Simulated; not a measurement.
## Two inputs for KLiBeF₄

Cell: a computed structure from the Materials Project (it need not be an observed phase), taken as it stands.

Space group P6_3 (No. 173); a = 5.0148, c = 8.5705 Å, γ = 120.00°.

```csv
site,Wyckoff,site symmetry,x,y,z
K,2a,3..,0.0000,0.0000,0.9981
Li,2b,3..,0.3333,0.6667,0.8027
Be,2b,3..,0.6667,0.3333,0.6957
F7,6c,1,0.6655,0.0389,0.7517
F9,2b,3..,0.6667,0.3333,0.5145
```

One atom of each set is listed.

Reference run. The numbers come from a DFT calculation (PBE, plane waves and PAW, scalar-relativistic, 420 eV cutoff, Γ-centred 5×5×3 k-points, Fermi–Dirac smearing 0.02 eV).

Question: The input is changed as follows: `crystal.symmetry`: not typed → {detect: false}. What happens to V_zz (10²¹ V/m²) and η?

Answer: 

```
site  V_zz reference  η reference  V_zz changed  η changed
   K           -1.80         0.00         -1.80       0.00
  Li           0.057         0.00         0.057       0.00
  Be           0.046         0.00         0.046       0.00
  F7            5.50         0.09          5.50       0.09
  F9            5.76         0.00          5.76       0.00
```

All printed values agree. Without symmetry the run does more work for the same result. SCF iterations: 7 and 7.

On the reference run: With these PAW files V_zz is typically within 2 to 3 % of all-electron values, but misses above 10 % occur on Li.

Of two timed runs behind this (inputs of 14 atoms), the shorter took 23 s of wall time and the longer 80 s, on one thread of Arm Neoverse N1. Launch command: `dft run input.yaml --threads 1 --pin off --max-ram 2560MiB --backend cpu --events-out ev --progress --plain --runs-dir out`. The hosts were shared, so the times are rough. The program was a development build.
